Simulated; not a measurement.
## InAs: energy along a strain

InAs, F-43m, a = 6.048 Å (as given, not relaxed at this level: 3.9 GPa). The program: PBE, PAW, 420 eV, Γ-centred 14×14×14 mesh on 2 atoms, Gaussian smearing 0.15 eV; no spin polarisation. Cell vectors (Å): 0.000 3.024 3.024; 3.024 0.000 3.024; 3.024 3.024 0.000. The cell is strained by x per cent times the pattern (0 0 0 0 1 0) in the order xx yy zz yz xz xy (engineering shears), with fractional coordinates held. y is the free energy over the start, V0 = 27.653 Å³/atom. Symmetry makes y even in x. Points with a strain past 8.5 % were computed too (2) and aren't used here.

| x (%) | y (meV/atom) |
| --- | --- |
| -5.00 | 14.21 |
| 0.00 | 0.00 |
| 1.25 | 0.89 |
| 2.50 | 3.55 |
| 3.75 | 7.98 |
| 6.25 | 22.23 |
| 7.50 | ? |

Problem. Fit y = c2 x² + c4 x⁴ to the other rows, get the stiffness along the pattern, and predict the missing energy.

Solution. Least squares on the rows shown. y = 0.56703 x² + 5.2763×10⁻⁵ x⁴. The clamped-ion stiffness p·C·p = 2 × 5.670 eV × 160.2 / 27.653 Å³ = 66 GPa, which is C55 in these axes (C44 of the cubic crystal) (second derivative at the start, which stands under stress). At x = 7.50 the fit asked for gives 32.06 meV/atom. The run gave 32.07 meV/atom, so the fit is 0.01 meV/atom too low, a small miss on the scale of the series.

The energy rises almost quadratically with shear, and the quartic term is only a small stiffening correction even at the predicted point. The close prediction therefore supports a nearly harmonic response over this range, but it doesn't validate the stiffness as a measurable elastic constant.

In the tetrahedral network, this shear with the sublattices locked lengthens two of the four bonds around each atom and shortens the other two, so the energy includes a large bond-stretching cost. In the real crystal, the In and As sublattices can shift against each other along the axis normal to the shear plane. This relieves much of the stretching and leaves more of the deformation to the softer bond angles. The 66 GPa is accordingly well above the known shear constant of InAs, most likely because this internal relaxation is missing. Allowing it would lower the harmonic coefficient and could also change the quartic one, so the weak anharmonicity found here can't be carried over to the relaxed crystal.

Run times: 9 of the runs behind this (PBE single point; inputs of 2 atoms) took 12 to 41 s of wall time each (median 37 s), on one thread of Intel Xeon at 2.5 GHz (Skylake/Cascade Lake) or Intel Xeon at 2.7 GHz. Launch command: `dft run input.yaml --threads 1 --pin off --max-ram 2560MiB --backend cpu --events-out ev --progress --plain --runs-dir out`. The hosts were shared, and the program was a development build.
